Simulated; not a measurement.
# C (Fd-3m): notebook, part 2 of 2

The steps go on from the part before.

## 5. Single point, PBE, 5.44 Å³/atom (volume scaled by 0.96)

Input file input.yaml:

```yaml
crystal:
  lattice:
    - [0.0, 1.7592674508, 1.7592674508]
    - [1.7592674508, 0.0, 1.7592674508]
    - [1.7592674508, 1.7592674508, 0.0]
  atoms:
    - { symbol: C, position: [0.75, 0.75, 0.75] }
    - { symbol: C, position: [0.5, 0.5, 0.5] }
hamiltonian:
  xc: pbe
  pseudopotentials: { kind: paw, accuracy: stringent }
kpoints:
  mp_grid: { grid: [13, 13, 13] }
scf:
  occupations: { method: fermi_dirac, width: 0.05 }
output:
  forces: true
  stress: true
  eigenvalues: true
```

Started as:

```console
> dft run input.yaml --threads 2 --pin off --max-ram 5120MiB --backend cpu --events-out ev --progress --plain --runs-dir out
```

Run time: 0.74 s. Hardware: 2 threads of Intel Xeon Platinum 8259CL at 2.50GHz (Skylake/Cascade Lake), shared host; peak memory 0.51 GiB.

It converged, with:

| Item | Value |
| --- | --- |
| Free energy | -501.5592 eV |
| Pressure | 21.7 GPa |
| Band gap on the k mesh | 4.25 eV, indirect (least direct gap 5.72 eV) |

Caveat: odd divisions of the mesh miss points on the zone boundary, where band edges often lie, so the gap on the mesh can be too wide.

## 6. Single point, PBE, 5.56 Å³/atom (volume scaled by 0.98)

Changes to input.yaml since step 5:

```diff
@@ -2,5 +2,5 @@
   lattice:
-    - [0.0, 1.7592674508, 1.7592674508]
-    - [1.7592674508, 0.0, 1.7592674508]
-    - [1.7592674508, 1.7592674508, 0.0]
+    - [0.0, 1.7714007132, 1.7714007132]
+    - [1.7714007132, 0.0, 1.7714007132]
+    - [1.7714007132, 1.7714007132, 0.0]
   atoms:
@@ -19 +19,5 @@
   eigenvalues: true
+  write_density: true
+  write_potential: true
+  elf: true
+  volumetric_format: npy
```

Potentials or basis: SSSP precision PAW.

Started as:

```console
> dft run input.yaml --threads 2 --pin off --max-ram 5120MiB --backend cpu --events-out ev --progress --plain --runs-dir out
```

Wall time 1.2 s (2 threads of Intel Xeon Platinum 8259CL at 2.50GHz (Skylake/Cascade Lake), shared host); peak memory 0.52 GiB.

It converged, with:

```
Free energy            : -501.5826 eV
Pressure               : 11.5 GPa
Band gap on the k mesh : 4.20 eV, indirect (least direct gap 5.66 eV)
```

Caveat: odd divisions of the mesh miss points on the zone boundary, where band edges often lie, so the gap on the mesh can be too wide.

## 7. Single point, PBE, 5.67 Å³/atom

Input file input.yaml:

```yaml
crystal:
  lattice:
    - [0.0, 1.78337, 1.78337]
    - [1.78337, 0.0, 1.78337]
    - [1.78337, 1.78337, 0.0]
  atoms:
    - { symbol: C, position: [0.75, 0.75, 0.75] }
    - { symbol: C, position: [0.5, 0.5, 0.5] }
hamiltonian:
  xc: pbe
  pseudopotentials: { kind: paw, accuracy: stringent }
kpoints:
  mp_grid: { grid: [13, 13, 13] }
scf:
  occupations: { method: fermi_dirac, width: 0.05 }
output:
  forces: true
  stress: true
  eigenvalues: true
```

Started as:

```console
> dft run input.yaml --threads 2 --pin off --max-ram 5120MiB --backend cpu --events-out ev --progress --plain --runs-dir out
```

It took 0.92 s on 2 threads of Intel Xeon Platinum 8259CL at 2.50GHz (Skylake/Cascade Lake), shared host; peak memory 0.53 GiB.

The run converged. Its results:

| Property | Result |
| --- | --- |
| Free energy | -501.5923 eV |
| Pressure | 2.3 GPa |
| Band gap on the k mesh | 4.16 eV, indirect (least direct gap 5.60 eV) |

Caveat: odd divisions of the mesh miss points on the zone boundary, where band edges often lie, so the gap on the mesh can be too wide.

## 8. Single point, PBE, 5.79 Å³/atom (volume scaled by 1.02)

Changes to input.yaml since step 7:

```diff
@@ -2,5 +2,5 @@
   lattice:
-    - [0.0, 1.78337, 1.78337]
-    - [1.78337, 0.0, 1.78337]
-    - [1.78337, 1.78337, 0.0]
+    - [0.0, 1.7951807415, 1.7951807415]
+    - [1.7951807415, 0.0, 1.7951807415]
+    - [1.7951807415, 1.7951807415, 0.0]
   atoms:
```

Started as:

```console
> dft run input.yaml --threads 2 --pin off --max-ram 5120MiB --backend cpu --events-out ev --progress --plain --runs-dir out
```

Run time: 0.8 s. Hardware: 2 threads of Intel Xeon Platinum 8259CL at 2.50GHz (Skylake/Cascade Lake), shared host; peak memory 0.53 GiB.

It converged, with:

```
Free energy            : -501.5894 eV
Pressure               : -6.2 GPa
Band gap on the k mesh : 4.12 eV, indirect (least direct gap 5.55 eV)
```

Caveat: odd divisions of the mesh miss points on the zone boundary, where band edges often lie, so the gap on the mesh can be too wide.

## 9. Single point, PBE, 5.90 Å³/atom (volume scaled by 1.04)

Changes to input.yaml since step 8:

```diff
@@ -2,5 +2,5 @@
   lattice:
-    - [0.0, 1.7951807415, 1.7951807415]
-    - [1.7951807415, 0.0, 1.7951807415]
-    - [1.7951807415, 1.7951807415, 0.0]
+    - [0.0, 1.806838086, 1.806838086]
+    - [1.806838086, 0.0, 1.806838086]
+    - [1.806838086, 1.806838086, 0.0]
   atoms:
```

Potentials or basis: SSSP precision PAW.

Started as:

```console
> dft run input.yaml --threads 2 --pin off --max-ram 5120MiB --backend cpu --events-out ev --progress --plain --runs-dir out
```

Wall time 0.96 s (2 threads of Intel Xeon Platinum 8259CL at 2.50GHz (Skylake/Cascade Lake), shared host); peak memory 0.53 GiB.

Results (log left out):

- Free energy: -501.5751 eV
- Pressure: -13.9 GPa
- Band gap on the k mesh: 4.07 eV, indirect (least direct gap 5.49 eV)

Caveat: odd divisions of the mesh miss points on the zone boundary, where band edges often lie, so the gap on the mesh can be too wide.

## 10. Single point, PBE, 6.01 Å³/atom (volume scaled by 1.06)

Changes to input.yaml since step 9:

```diff
@@ -2,5 +2,5 @@
   lattice:
-    - [0.0, 1.806838086, 1.806838086]
-    - [1.806838086, 0.0, 1.806838086]
-    - [1.806838086, 1.806838086, 0.0]
+    - [0.0, 1.8183469191, 1.8183469191]
+    - [1.8183469191, 0.0, 1.8183469191]
+    - [1.8183469191, 1.8183469191, 0.0]
   atoms:
```

Started as:

```console
> dft run input.yaml --threads 2 --pin off --max-ram 5120MiB --backend cpu --events-out ev --progress --plain --runs-dir out
```

Run time: 1.1 s. Hardware: 2 threads of Intel Xeon Platinum 8259CL at 2.50GHz (Skylake/Cascade Lake), shared host; peak memory 0.52 GiB.

Results (log left out):

| Item | Value |
| --- | --- |
| Free energy | -501.5505 eV |
| Pressure | -20.9 GPa |
| Band gap on the k mesh | 4.03 eV, indirect (least direct gap 5.44 eV) |

Caveat: odd divisions of the mesh miss points on the zone boundary, where band edges often lie, so the gap on the mesh can be too wide.

## 11. Equation of state, PBE

Potentials or basis: SSSP precision PAW.

This step only gathers the single runs of the series.

Results:

| Quantity | Value |
| --- | --- |
| Equilibrium volume | 5.70 Å³/atom |
| Bulk modulus | 434 GPa |
| Pressure derivative of the bulk modulus | 3.7 |

Energy against volume, from the lowest point:
```
volume (Å³/atom)  energy (meV/atom)
           5.332              35.83
           5.445              16.55
           5.558               4.83
           5.672               0.00
           5.785               1.43
           5.899               8.57
           6.012              20.90
```

## 12. Band structure, PBE

Input file input.yaml:

```yaml
crystal:
  lattice:
    - [0.0, 1.78337, 1.78337]
    - [1.78337, 0.0, 1.78337]
    - [1.78337, 1.78337, 0.0]
  atoms:
    - { symbol: C, position: [0.75, 0.75, 0.75] }
    - { symbol: C, position: [0.5, 0.5, 0.5] }
hamiltonian:
  xc: pbe
  pseudopotentials: { kind: nc, source: spms }
kpoints:
  mp_grid: { grid: [13, 13, 13] }
  band_path:
    path:
      - [[0.0, 0.0, 0.0], [0.5, 0.0, 0.5], [0.5, 0.25, 0.75], [0.375, 0.375, 0.75], [0.0, 0.0, 0.0], [0.5, 0.5, 0.5], [0.625, 0.25, 0.625], [0.5, 0.25, 0.75], [0.5, 0.5, 0.5], [0.375, 0.375, 0.75]]
      - [[0.625, 0.25, 0.625], [0.5, 0.0, 0.5]]
    npoints: 14
scf:
  occupations: { method: fermi_dirac, width: 0.05 }
  n_extra_bands: 6
output:
  forces: true
  stress: true
  eigenvalues: true
  fatbands: false
```

Potentials or basis: SPMS NC.

Started as:

```console
> dft run input.yaml --threads 2 --pin off --max-ram 5120MiB --backend cpu --events-out ev --progress --plain --runs-dir out
```

Wall time 2.4 s (2 threads of Intel Xeon Platinum 8259CL at 2.50GHz (Skylake/Cascade Lake), shared host); peak memory 0.51 GiB.

It converged, with:

```yaml
Free_energy: -327.5623 eV
Pressure: 2.3 GPa
Band_gap_on_the_k_mesh: 4.20 eV, indirect (least direct gap 5.63 eV)
Band_gap_along_the_path: 4.18 eV, indirect (least direct gap 5.63 eV)
```

Levels at the corners of the path, in eV from the valence-band top:
```
point  band 1  band 2  band 3  band 4  band 5  band 6  band 7  band 8  band 9
    Γ  -21.49    0.00    0.00    0.00    5.63    5.63    5.63   13.33   19.30
    X  -12.78  -12.78   -6.32   -6.32    4.83    4.83   16.82   16.82   23.23
    W  -11.99  -11.99   -8.33   -8.33   10.68   10.68   12.35   12.35   21.37
    K  -12.99  -11.75   -9.33   -5.38    5.74   10.80   14.39   15.64   18.75
    Γ  -21.49    0.00    0.00    0.00    5.63    5.63    5.63   13.33   19.30
    L  -15.71  -13.39   -2.81   -2.81    8.52    8.52    8.89   15.71   21.90
    U  -12.99  -11.75   -9.33   -5.38    5.74   10.80   14.39   15.64   18.75
    W  -11.99  -11.99   -8.33   -8.33   10.68   10.68   12.35   12.35   21.37
    L  -15.71  -13.39   -2.81   -2.81    8.52    8.52    8.89   15.71   21.90
    K  -12.99  -11.75   -9.33   -5.38    5.74   10.80   14.39   15.64   18.75
    U  -12.99  -11.75   -9.33   -5.38    5.74   10.80   14.39   15.64   18.75
    X  -12.78  -12.78   -6.32   -6.32    4.83    4.83   16.82   16.82   23.23
```

Caveat: the pressure holds a Pulay correction of +0.8 GPa for the finite cutoff. PBE gaps usually lie below the measured ones, often by a third to a half.

## 13. The runs side by side

| task | level | potentials or basis | cutoff (eV) | points for each segment of the path | gap on the mesh (eV) | pressure (GPa) |
| --- | --- | --- | --- | --- | --- | --- |
| band structure | exchange-only PBE | built-in PAW | 420 | 14 | 4.49 | 31.8 |
| band structure | PBE | built-in PAW polarizable | 420 | 14 | 4.15 | 1.8 |
| equation of state | PBE | SSSP precision PAW | 612 | - | - | - |
| band structure | PBE | SPMS NC | 1034 | 14 | 4.20 | 2.3 |

Alike in all rows: no spin polarisation; cell as given; k mesh 13 × 13 × 13; smearing fermi-dirac 0.05 eV.

Caveats: the pressure on the cell as given is tens of GPa (some runs); the PAW data sets come from PBE, with cores solved anew for the run's functional, which leaves a small shift of forces and pressure (some runs).

Total energies depend on the potentials used, so only differences within one code and one set of settings carry meaning.

## 14. How close it comes

Step 11. Measured bulk modulus of C: 442 GPa (quoted in “Equation of state of cubic boron nitride at high pressures and temperatures”, 2007, arxiv:cond-mat/0702656). This calculation gives 434 GPa (-1.9 %). 3 values of this kind are on record (442 to 444.8 GPa); this one was drawn at random among those near their median, those with a stated uncertainty first. The fit is for a static lattice scaled at fixed shape and fixed fractional positions. The cell as given is a measured one (5.67 Å³/atom); PBE puts the equilibrium volume +0.5 % from it, thermal expansion not counted.
